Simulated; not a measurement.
# LaAs: further runs on the relaxed cell

One table from this session's results is given with a row withheld; the runs are named, their logs left out.

Method: DFT PBE, scalar-relativistic, plane waves, PAW.

1 further run of the same task is left out (set aside as unsound or not needed).

## The system as given

It takes space group Fm-3m (No. 225, cubic). The conventional cell has a = 6.196 Å, b = 6.196 Å, c = 6.196 Å, α = 90.00°, β = 90.00°, γ = 90.00°. Around La (site symmetry m-3m) lie 6 As at 3.10 Å. As (site symmetry m-3m) has 6 La at 3.10 Å as nearest neighbours.

Structure file:

```cif
data_structure
_symmetry_space_group_name_H-M 'Fm-3m'
_symmetry_Int_Tables_number 225
_cell_length_a 6.1956
_cell_length_b 6.1956
_cell_length_c 6.1956
_cell_angle_alpha 90.000
_cell_angle_beta 90.000
_cell_angle_gamma 90.000
_cell_volume 237.82
loop_
_atom_site_label
_atom_site_type_symbol
_atom_site_symmetry_multiplicity
_atom_site_Wyckoff_symbol
_atom_site_fract_x
_atom_site_fract_y
_atom_site_fract_z
_atom_site_occupancy
La1 La 4 b 0.50000 0.00000 0.00000 1
As1 As 4 a 0.00000 0.00000 0.00000 1
```

It is the result of an earlier relaxation at this level (volume 29.73 Å³/atom; gap on the mesh: none (metal)).

Set-up of the first run:

File input.yaml:

```yaml
crystal:
  lattice:
    - [0.0, 3.0977962667, 3.0977962667]
    - [3.0977962667, 0.0, 3.0977962667]
    - [3.0977962667, 3.0977962667, 0.0]
  atoms:
    - { symbol: La, position: [0.5, 0.5, 0.5] }
    - { symbol: As, position: [0.0, 0.0, 0.0] }
basis:
  ecutwfc: 420
kpoints:
  mp_grid: { grid: [12, 12, 12] }
  band_path:
    path:
      - [[0.0, 0.0, 0.0], [0.5, 0.0, 0.5], [0.625, 0.25, 0.625]]
      - [[0.375, 0.375, 0.75], [0.0, 0.0, 0.0], [0.5, 0.5, 0.5], [0.5, 0.25, 0.75], [0.5, 0.0, 0.5]]
    npoints: 14
hamiltonian:
  xc: pbe
scf:
  occupations: { method: gaussian, width: 0.1 }
  n_extra_bands: 6
output:
  forces: true
  stress: true
  eigenvalues: true
  populations: true
  dos: { projected: true, de: 0.02, nscf_kmesh: { grid: [18, 18, 18] } }
  bader: true
  write_density: true
  write_potential: true
  elf: true
  volumetric_format: npy
```

On the command line:

```
$ dft run input.yaml --threads 1 --pin off --max-ram 2560MiB --backend cpu --events-out ev --progress --plain --runs-dir out
```

Among the steps run: Electronic structure at the relaxed geometry; Relaxing with PBEsol; Relaxing with LDA; Relaxing with PBE+D3(BJ).

One of the session's tables, all rows but one given; the rest of the session is left out.

It belongs to the step «Relaxed cells side by side». 

```
functional  a (Å)  b (Å)  c (Å)  volume (Å³/atom)
       PBE  4.381  4.381  4.381             29.73
    PBEsol      ?      ?      ?                 ?
       LDA  4.288  4.288  4.288             27.88
PBE+D3(BJ)  4.329  4.329  4.329             28.69
```

Q: Estimate the row for PBEsol from the others.

As computed: a (Å): 4.321; b (Å): 4.321; c (Å): 4.321; volume (Å³/atom): 28.52. In the column «a (Å)» it lies between LDA (4.288) and PBE+D3(BJ) (4.329).

Wall-clock times with 2 atoms in the input, where recorded: PBE single point, 17 s; PBE+D3(BJ) cell relaxation, 21 s; PBEsol cell relaxation, 21 s; LDA cell relaxation, 21 s; PBE cell relaxation, 25 s; PBE single point with spin-orbit coupling, 54 s. They ran on one thread of Arm Neoverse V1 or Arm Neoverse V2. This isn't a like-for-like benchmark. The hosts were shared, and the program was a development build.
